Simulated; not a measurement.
# RuF6: energies, forces and stress near the listed structure, part 2 of 2

A set of self-consistent runs on RuF6 under distortions that keep the symmetry, to map its energy surface near the listed cell.

DFT PBEsol, scalar-relativistic, plane waves, PAW.

### 4 A change within the space group

Against the listed cell: strain xx, yy, zz, yz, xz, xy = +1.8, +1.8, +1.8, +0.0, +0.0, +0.0 %; atoms moved by 0.06 Å root mean square, at most 0.06 Å.

Contents of input.yaml:

```yaml
crystal:
  lattice:
    - [-3.1933736198, 3.1933736198, 3.1933736198]
    - [3.1933736198, -3.1933736198, 3.1933736198]
    - [3.1933736198, 3.1933736198, -3.1933736198]
  atoms:
    - { symbol: Ru, position: [0.0, 0.0, 0.0], spin: 1.06 }
    - { symbol: F, position: [0.0, 0.3018772856, 0.3018772856] }
    - { symbol: F, position: [0.0, 0.6981227144, 0.6981227144] }
    - { symbol: F, position: [0.3018772856, 0.0, 0.3018772856] }
    - { symbol: F, position: [0.6981227144, 0.0, 0.6981227144] }
    - { symbol: F, position: [0.3018772856, 0.3018772856, 0.0] }
    - { symbol: F, position: [0.6981227144, 0.6981227144, 0.0] }
basis:
  ecutwfc: 420
kpoints:
  mp_grid: { grid: [8, 8, 8] }
hamiltonian:
  xc: pbesol
scf:
  occupations: { method: gaussian, width: 0.1 }
output:
  forces: true
  stress: true
  eigenvalues: true
  populations: true
magnetization:
  spin_polarized: true
```

Command:

```sh
$ dft run input.yaml --threads 1 --pin off --max-ram 2560MiB --backend cpu --events-out ev --progress --plain --runs-dir out
```

Standard output:

```text
Warning: RAYON_NUM_THREADS=1 ignored (pool sized by the plan → 1); use --threads N
Engine: dft, x86_64-unknown-linux-gnu
Pseudopotentials: kind: paw
Pseudopotential: Ru, paw, valence charge 16, recommended cutoff 420 eV (normal), Ru.paw
Pseudopotential: F, paw, valence charge 7, recommended cutoff 420 eV (normal), F.paw
Functional definition: PBEsol
  exchange = pbesol_x
  correlation = pbesol_c
Crystal: 7 atoms, lattice volume = 130.259 Å³
Basis set: ecut = 420 eV, 2491 PW (Γ), exchange–correlation on 80×80×80 points (8 copies of the dense FFT grid, shifted against one another)
Bands: 37, of which v1, the nominal top of the filled ones, is band 29 counted from 1 (28 counted from 0)
Symmetry: 48 space group operations
Space group: Im-3m (ITA 229), of the structure as read, at distance tolerance 5.1e-5 Å
Magnetic group: BNS 229.140 (UNI 1642), of the structure as read, at distance tolerance 5.1e-5 Å
k-points: 29 of 512
Non-local potential: Ru, projectors of the file, l = 0: 3, l = 1: 2, l = 2: 2, l = 3: 1
Non-local potential: F, projectors of the file, l = 0: 2, l = 1: 2, l = 2: 1
PAW form: soft (Blöchl's): semilocal exchange-correlation on the pseudo side does not see the compensation charge
PAW frozen core: Ru, regenerated for the run's functional, and the local potential with it (the file was generated under x = pbe(κ = 0.804, μ = 0.2195149727645171), c = pbe(β = 0.06672455060314922))
PAW frozen core: F, regenerated for the run's functional, and the local potential with it (the file was generated under x = pbe(κ = 0.804, μ = 0.2195149727645171), c = pbe(β = 0.06672455060314922))
PAW one-centre angular grid: Ru, 590 points (default); XC on 64 Gauss nodes
PAW one-centre angular grid: F, 110 points (default); XC on 64 Gauss nodes
Initial density: superposition of atomic densities (chi_scale 0.1, normalization cell, long waves kept (reshape's long-wave potential 0.11 eV rms))
Starting moments: Σ|m| = 1.06 μB on 1 of 7 sites
Initial wavefunctions: pseudopotential atomic-orbital guess
Functional: x = pbesol(κ = 0.804, μ = 0.12345679012345678), c = pbesol(β = 0.046)
iter 1 solved again at ethr=2.38e-3 eV; its pass at ethr=3.10e-3 eV (dr2=1.38e0 eV) is discarded
SCF iter   1: F=—  HF=-10612.137517 eV  |F-HF|=—  |Δ(HF+E_count)|=         —  Δρ=3.24e-2 (↑3.24e-2 ↓3.11e-2)  dr2=1.40e0  dr2_m=3.92e-1  M=2.000 μB ∫|m|=2.022 μB  β_m=0.30  ethr=2.38e-3  ⟨swp⟩=1.0  Hψ=11122  notcnv=0
Mixer restart at iter 1: flushing history
preconditioner: auto → none  [metal: Δε(μ)=0.001 eV  Ē_g=13.634 eV  σ=0.100 eV  W_gap=0.00  n_scr=18 (ndim 8)  ℏωp=23.0 eV  f_vac=0.361  D(μ)=11.30/eV (n_scr^D=140)  sad-step TF]
SCF iter   2: F=—  HF=-10612.039033 eV  |F-HF|=—  |Δ(HF+E_count)|=   9.85e-2  Δρ=2.12e-2 (↑2.12e-2 ↓1.92e-2)  dr2=3.25e-1  dr2_m=2.16e-1  M=2.000 μB ∫|m|=2.027 μB  β_m=0.47  ethr=2.38e-3  ⟨swp⟩=2.0  Hψ=2581  notcnv=0
SCF iter   3: F=—  HF=-10612.486135 eV  |F-HF|=—  |Δ(HF+E_count)|=   4.47e-1  Δρ=9.57e-3 (↑9.57e-3 ↓8.23e-3)  dr2=5.58e-2  dr2_m=4.59e-2  M=2.000 μB ∫|m|=2.042 μB  β_m=0.56  ethr=5.60e-4  ⟨swp⟩=2.5  Hψ=3897  notcnv=0  defer=154
SCF iter   4: F=—  HF=-10612.649696 eV  |F-HF|=—  |Δ(HF+E_count)|=         —  Δρ=1.47e-3 (↑6.02e-4 ↓1.47e-3)  dr2=6.25e-3  dr2_m=6.99e-4  M=2.000 μB ∫|m|=2.059 μB  β_m=0.56  ethr=9.62e-5  ⟨swp⟩=2.4  Hψ=4014  notcnv=0  defer=154
Mixer restart at iter 4: flushing history
SCF iter   5: F=—  HF=-10612.655691 eV  |F-HF|=—  |Δ(HF+E_count)|=   6.00e-3  Δρ=9.05e-4 (↑9.05e-4 ↓6.68e-4)  dr2=2.73e-3  dr2_m=1.46e-4  M=2.000 μB ∫|m|=2.060 μB  β_m=0.48  ethr=1.08e-5  ⟨swp⟩=2.0  Hψ=4023  notcnv=0  defer=154
SCF iter   6: F=—  HF=-10612.654764 eV  |F-HF|=—  |Δ(HF+E_count)|=   9.27e-4  Δρ=5.67e-4 (↑2.79e-4 ↓5.67e-4)  dr2=6.95e-4  dr2_m=1.32e-4  M=2.000 μB ∫|m|=2.061 μB  β_m=0.52  ethr=4.70e-6  ⟨swp⟩=2.0  Hψ=3767  notcnv=0  defer=154
SCF iter   7: F=—  HF=-10612.655513 eV  |F-HF|=—  |Δ(HF+E_count)|=   7.49e-4  Δρ=2.83e-4 (↑9.80e-5 ↓2.83e-4)  dr2=1.98e-4  dr2_m=2.89e-5  M=2.000 μB ∫|m|=2.061 μB  β_m=0.53  ethr=1.20e-6  ⟨swp⟩=2.3  Hψ=3397  notcnv=0  defer=154
SCF iter   8: F=—  HF=-10612.655656 eV  |F-HF|=—  |Δ(HF+E_count)|=   1.43e-4  Δρ=4.29e-5 (↑2.18e-5 ↓4.29e-5)  dr2=1.57e-6  dr2_m=1.07e-6  M=2.000 μB ∫|m|=2.062 μB  β_m=0.70  ethr=3.42e-7  ⟨swp⟩=2.6  Hψ=3625  notcnv=0  defer=154
SCF iter   9: F=—  HF=-10612.655692 eV  |F-HF|=—  |Δ(HF+E_count)|=   3.52e-5  Δρ=6.22e-6 (↑6.22e-6 ↓4.01e-6)  dr2=5.12e-8  dr2_m=9.61e-9  M=2.000 μB ∫|m|=2.062 μB  β_m=0.66  ethr=2.71e-9  ⟨swp⟩=2.0  Hψ=3841  notcnv=0  defer=154
SCF iter  10: F=—  HF=-10612.655692 eV  |F-HF|=—  |Δ(HF+E_count)|=   1.87e-8  Δρ=1.55e-6 (↑1.55e-6 ↓6.29e-7)  dr2=3.55e-9  dr2_m=7.48e-10  M=2.000 μB ∫|m|=2.062 μB  β_m=0.70  ethr=8.83e-11  ⟨swp⟩=2.0  Hψ=3428  notcnv=0  defer=154
SCF iter  11: F=-10612.655692 eV  HF=-10612.655692 eV  |F-HF|=7.77e-10  |Δ(HF+E_count)|=  2.96e-10  Δρ=5.66e-7 (↑2.81e-7 ↓5.66e-7)  dr2=8.79e-10  dr2_m=1.20e-10  M=2.000 μB ∫|m|=2.062 μB  ethr=6.12e-12  ⟨swp⟩=6.8  Hψ=8066  notcnv=0
SCF 1 converged in 11 iterations: F = -10612.655692 eV  dr2 = 8.79e-10
SCF converged after 11 iterations
Magnetization: 2.0000 μB (30.0000 up, 28.0000 down)
Absolute magnetization: 2.0659 μB (∫|ρ↑−ρ↓|, with the PAW one-centre terms)
Spin contamination: 0.0158 ħ² per cell (⟨S²⟩ above its minimum at these occupations)
Per-site moments (μB) at R_I (Å): [(1.040191655333963, 0.795305742207793), (0.09472138487149259, 0.795305742207793), (0.09472138487149265, 0.795305742207793), (0.09472138487149259, 0.795305742207793), (0.0947213848714926, 0.795305742207793), (0.09472138487149247, 0.795305742207793), (0.09472138487149233, 0.795305742207793)]
Free energy (F): -10612.655692 eV
Harris-Foulkes:  -10612.655692 eV  (|F-HF|=7.77e-10)
Internal energy: -10612.595811 eV  (E = F + TS)
E sigma→0 (E₀):  -10612.625751 eV
Entropy (-TS):   -0.059881 eV (-8.554 meV/atom)
Fermi energy:    -1.562769 eV
--- Per-component energies (eV) ---
  E_band       = -865.809009
  E_kinetic    = 1713.848580
  E_local      = -7666.876741  (includes V_loc(G=0)·N_el)
  E_nonlocal   = 781.112300
  E_hartree    = 2870.116735
  E_xc         = -647.703738
  E_vxc        = -828.799228  (∫ρ·V_xc dr)
  E_paw        = -4552.542298  (= ΣΔE_a)
  E_vpaw       = -605.340031  (= ΣTr[D̂ρ^β])
  E_aug_tail   = 0.011548  (compensation charges beyond the density's cutoff)
  E_ewald      = -3111.070148
  E_core_change = 0.507952  (= ΣΔE_core)
  E_smearing   = -0.059881  (= −TS)
  E_closure    = 0.000000  (closes the sum)
  Σ components = -10612.655692   (vs F -10612.655692, Δ=0.00e0)
--- Forces (eV/Å), atoms counted from 1 ---
  atom   1  Ru    -0.00000000     0.00000000     0.00000000
  atom   2  F     -2.52004906    -0.00000000    -0.00000000
  atom   3  F      2.52004906     0.00000000     0.00000000
  atom   4  F      0.00000000    -2.52004906     0.00000000
  atom   5  F     -0.00000000     2.52004906    -0.00000000
  atom   6  F     -0.00000000    -0.00000000    -2.52004906
  atom   7  F     -0.00000000     0.00000000     2.52004906
  max |Σ_I F_I| component: 8.88e-16 eV/Å
--- Stress (GPa, compression-positive) ---
      -10.977401       0.000000      -0.000000
        0.000000     -10.977401      -0.000000
        0.000000       0.000000     -10.977401
  P = ⅓ Tr σ = -10.9774 GPa (-109.774 kbar)
--- Band table (eV; the first three rows and the last of 58) ---
  k-point 0 ↑: bands = ["-76.7647", "-46.6505", "-46.6505", "-46.6505", "-23.1090", "-22.8525", "-22.8525", "-22.4191", "-22.4191", "-22.4191", "-7.4286", "-7.4286", "-6.2498", "-6.2498", "-6.2498", "-6.2052", "-4.2625", "-4.2625", "-4.2625", "-3.8215", "-3.8215", "-3.8215", "-3.3758", "-3.3758", "-3.3758", "-3.0228", "-3.0228", "-3.0228", "-1.5507", "-1.5507", "-1.5507", "1.3999", "1.3999", "5.9208", "12.3451", "12.3451", "12.3451"]
  k-point 1 ↑: bands = ["-76.7647", "-46.6505", "-46.6505", "-46.6505", "-23.0956", "-22.8489", "-22.8388", "-22.4387", "-22.4346", "-22.4193", "-7.4105", "-7.3656", "-6.2627", "-6.2568", "-6.2395", "-6.1502", "-4.3340", "-4.3222", "-4.2623", "-3.8013", "-3.7812", "-3.7806", "-3.4611", "-3.4350", "-3.3787", "-3.0453", "-3.0368", "-3.0344", "-1.5691", "-1.5669", "-1.5464", "1.4276", "1.4924", "6.0848", "11.4647", "11.7845", "12.0207"]
  k-point 2 ↑: bands = ["-76.7647", "-46.6505", "-46.6505", "-46.6505", "-23.0616", "-22.8358", "-22.8006", "-22.4916", "-22.4774", "-22.4197", "-7.3694", "-7.1956", "-6.2925", "-6.2713", "-6.2135", "-5.9831", "-4.5501", "-4.4992", "-4.2606", "-3.7460", "-3.7206", "-3.6757", "-3.6144", "-3.5357", "-3.3830", "-3.1070", "-3.0711", "-3.0692", "-1.6141", "-1.6095", "-1.5350", "1.4909", "1.7058", "6.5534", "10.3393", "11.2109", "11.6856"]
  k-point 28 ↓: bands = ["-75.6785", "-45.5269", "-45.5269", "-45.5269", "-22.8867", "-22.6981", "-22.6981", "-22.2411", "-22.2411", "-22.2411", "-7.1829", "-7.1829", "-6.0023", "-5.5408", "-5.5408", "-5.5408", "-4.2825", "-4.2825", "-4.2825", "-3.4300", "-3.4300", "-3.4300", "-3.2902", "-3.2902", "-3.2902", "-2.8198", "-2.8198", "-2.8198", "-0.6469", "-0.6469", "-0.6469", "1.8294", "1.8294", "9.8844", "9.8844", "9.8844", "10.0561"]
--- Löwdin populations: 7 sites ---
  site symbol       q [e]    m [muB]
     0     Ru     14.0335     1.2566
     1      F      7.2876     0.1168
     2      F      7.2876     0.1168
     3      F      7.2876     0.1168
     4      F      7.2876     0.1168
     5      F      7.2876     0.1168
     6      F      7.2876     0.1168
  spilling = 0.004159 (of n_electrons = 58.000000)
```

Run time: 17 s. Hardware: 1 thread of an x86-64 CPU, shared host; peak memory 0.58 GiB.

Site by site:

```tsv
atom	moment in the atom's sphere (μB)	Löwdin electrons
Ru1	1.04	14.03
F2	0.09	7.29
F3	0.09	7.29
F4	0.09	7.29
F5	0.09	7.29
F6	0.09	7.29
F7	0.09	7.29
```

The Löwdin counts miss 0.24 of the 58 electrons, which the atomic orbitals do not span, so they are no charges.

### 5 Results

What follows sums up all 2 parts.

| step | case | energy (meV/atom) | pressure (GPa) | largest force (eV/Å) | gap on the mesh (eV) |
| --- | --- | --- | --- | --- | --- |
|  | listed cell, run earlier | 0 | 0.0 | 0.17 | 0.00 |
| 2 | a change within the space group | +167.8 | 21.2 | 4.31 | 0.00 |
| 4 | a change within the space group | +119.2 | -11.0 | 2.52 | 0.00 |

Energies are counted from the listed cell, with the smearing taken to zero. A gap of 0.00 means none on the mesh at this level.

**Reading.** At the listed geometry the pressure is 0.0 GPa and the largest force 0.17 eV/Å: not this functional's equilibrium. The comparable points lie above the listed cell. The costliest is step 2, at 168 meV/atom. Among the distorted cells of the listed formula and level the largest force, 4.31 eV/Å, comes in step 2, shared by 6 atoms. The distorted cells of the listed formula and level show no gap on the mesh.
